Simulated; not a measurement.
A series in temperature on Ag3Au

Harmonic vibrational free energy, entropy and heat capacity at constant volume, per atom, from the force constants of a q mesh, imaginary modes left out; plane waves with PAW datasets, Gamma-centred k mesh. The results are calculated, by an electronic-structure code.

Structure of every row (space group Pm-3m, No. 221):
```
CELL_PARAMETERS angstrom
4.11970 0.00000 0.00000
0.00000 4.11970 0.00000
0.00000 0.00000 4.11970
ATOMIC_POSITIONS crystal
Ag 0.50000 0.00000 0.50000
Ag 0.00000 0.50000 0.50000
Ag 0.50000 0.50000 0.00000
Au 0.00000 0.00000 0.00000
```

Settings of every row: functional PBE; dispersion none; spin none; wave cutoff 420 eV; k mesh 10x10x10; occupations fermi dirac; smearing width 0.15 eV; volume over rest 0.98; phonon method linear response; q mesh 2x2x2.

Limits: coarse q mesh; metal sensitive to the k mesh; no spin-orbit coupling, which can matter with elements this heavy; the cell comes from a prototype or a list of computed structures and needn't be the stable phase.

```
row  temperature (K)  phonon entropy (kB/atom)  phonon heat capacity (kB/atom)  phonon free energy (meV/atom)
  1              200                     4.146                           2.852                          -17.1
  2              300                      5.32                           2.932                          -58.2
  3              400                     6.169                           2.962                         -107.9
  4              500                     6.831                           2.975                           -164
  5              600                     7.374                           2.983                         -225.3
  6              700                     7.834                           2.987                         -290.9
  7              800                         ?                               ?                              ?
  8              900                     8.586                           2.992                         -432.6
  9             1000                     8.901                           2.994                           -508
```

Question: what phonon entropy and phonon heat capacity should row 7 give?

Worked fit of phonon entropy. Entropy rises as the heat capacity times the change of ln T, so take t = ln(T / 300 K). The shown rows have t = -0.4055, 0, 0.2877, 0.5108, 0.6931, 0.8473, 1.0986, 1.204. Least squares give phonon entropy = 5.3247 + 2.92775 × t + 0.03702 × t² kB/atom; a straight line predicts inner rows, each left out in turn, worse (root mean square 0.0093 against 0.0032 kB/atom). The rows lie off it by 0.002, -0.005, -0.001, 0.001, 0.002, 0.002, 0.000, -0.002 (root mean square 0.0023 kB/atom), a smooth pattern that one more power would take up: the form is only approximate. The slope at t = 0, 2.93 kB/atom, estimates the heat capacity at 300 K. The withheld row has t = 0.9808, so the fit gives 5.3247 + 2.92775 × (0.9808) + 0.03702 × (0.9808)² = 8.232 kB/atom.

The calculation gave 8.233 kB/atom. The fit lies 0.001 kB/atom (0.021 % of the column's range) below it, one unit of the last digit.

Worked fit of phonon heat capacity. At high temperature a harmonic heat capacity falls short of its limit by a term in 1/T², so take t = (100 K / T)². The shown rows have t = 0.25, 0.11111, 0.0625, 0.04, 0.02778, 0.02041, 0.01235, 0.01. Their means are 0.066769 and 2.9596 kB/atom; the sums about the means are S_tt = 0.04613 and S_ty = -0.02726, whose ratio is the slope. Least squares give phonon heat capacity = 2.9991 − 0.591 × t kB/atom. The rows lie off it by 0.001, -0.001, 0.000, 0.000, 0.000, 0.000, 0.000, 0.001. The constant, 2.9991 kB/atom, is to be held against the harmonic limit of 3 k_B an atom. The withheld row has t = 0.01562, so the fit gives 2.9991 − 0.591 × (0.01562) = 2.990 kB/atom.

The calculation gave 2.99 kB/atom. The fit meets it to the printed digit.

The other values of row 7: phonon free energy -360.1 meV/atom.

Timing: the PBE phonon run behind this took 11 min (wall time) on 2 threads of AMD EPYC 7R43 (Zen 3), with a peak memory of 1.8 GiB. Command: `dft run input.yaml --threads 2 --pin off --max-ram 6144MiB --backend cpu --events-out ev --progress --plain --runs-dir out`. The host was shared with other jobs. The program was a development build.
